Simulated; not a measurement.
I need a single point of Ni2H, space group P3m1. Use the Python package of the program (0.2.0). Level of theory: r2SCAN, PAW, the default cutoff (500 eV here), 12×12×6 k-points, cold smearing of 0.05 eV, collinear spin.

Input file `ni2h.extxyz`:
```text
3
Lattice="2.51556094 0.0 0.0 -1.25778047 2.17853968 0.0 0.0 0.0 4.1837075" Properties=species:S:1:pos:R:3:initial_magmoms:R:1 pbc="T T T"
Ni    1.25778048    0.72617989    1.20781736  2.00
Ni    0.00000000    0.00000000    3.22383150 -2.00
H    -0.00000001    1.45235979    0.10348589  0.00
```

The script, `scf_ni2h.py`:
```python
'''Single point of Ni2H.'''

import dft


def main() -> None:
    crystal = dft.Crystal.from_extxyz('ni2h.extxyz')

    # the calculation
    calculation = (
        crystal.calculation()
        .functional('r2SCAN')
        .kpoints(spacing=0.26)
        .occupations(dft.OccupationsMethod.COLD, width=50 * dft.meV)
        .spin('collinear')
        .electric_field_gradient()
    )
    outcome = calculation.run(threads=1, pin='off')
    report = outcome.report

    for key in ('converged', 'n_iterations', 'n_electrons', 'n_kpoints', 'n_pw', 'n_symmetry_ops', 'free_energy_ev', 'fermi_energy_ev'):
        print(f'{key:18s} {report[key]}')

    print('site moments (muB):', [round(m, 2) for m in report['site_moments_mub']])
    print('electrons up, down:', [round(n, 3) for n in report['spin_occupation_sums']])

    for row in report['efg']:
        print({k: round(v, 4) if isinstance(v, float) else v for k, v in row.items() if not isinstance(v, (list, dict))})


if __name__ == '__main__':
    main()
```

`python scf_ni2h.py` gives:
```text
DeckWarning: basis.ecutwfc = 500 eV, auto-derived from the records' recommended cutoffs: set by Ni (their level for a meta-GGA)
converged          True
n_iterations       26
n_electrons        37.0
n_kpoints          100
n_pw               573
n_symmetry_ops     6
free_energy_ev     -11706.407457191699
fermi_energy_ev    17.75155897120497
site moments (muB): [0.39, -0.35, 0.0]
electrons up, down: [18.515, 18.485]
{'site': 1, 'element': 'Ni', 'v_zz_1e21_v_m2': -3.5043, 'eta': 0.0, 'by_run_symmetry': 'allowed', 'electrostatic_potential_v': -3576.1497, 'contact_density_e_per_a3': 130276.1565, 'all_electron_contact_spin_density_e_per_a3': -0.531, 'valence_contact_spin_density_e_per_a3': 0.6242}
{'site': 2, 'element': 'Ni', 'v_zz_1e21_v_m2': -3.3287, 'eta': 0.0, 'by_run_symmetry': 'allowed', 'electrostatic_potential_v': -3576.1455, 'contact_density_e_per_a3': 130276.1955, 'all_electron_contact_spin_density_e_per_a3': 0.4759, 'valence_contact_spin_density_e_per_a3': -0.5844}
{'site': 3, 'element': 'H', 'v_zz_1e21_v_m2': 0.0231, 'eta': 0.0, 'by_run_symmetry': 'allowed', 'electrostatic_potential_v': -49.9568, 'contact_density_e_per_a3': 2.576, 'all_electron_contact_spin_density_e_per_a3': 0.0014, 'valence_contact_spin_density_e_per_a3': 0.0014}
```
(Warnings from the package without file and line.)

Caveats:
- Absolute energies stand on the zero of these potentials, so only differences at equal settings mean something. A total without «per atom» is that of the cell as typed.
- Other magnetic orders than the one started from may lie lower.
- For a metal this k-point mesh is coarse: on a finer one energies can move by several to tens of meV an atom and pressures by half a GPa or more, differences at one mesh by less.
- An absolute Fermi energy rests on an arbitrary zero of the periodic potential and has no direct meaning.
- Within a few hundredths of an angstrom the cell has the higher group P-3m1; the lower one is a small distortion.
- r2SCAN tends to overestimate the moments of itinerant magnets.
- The structure comes from a database of computed cells and needn't be a stable or known phase.
- Cost: of the order of 40 core-seconds.

(Lines on the test bed's own set-up are left out of the output.)
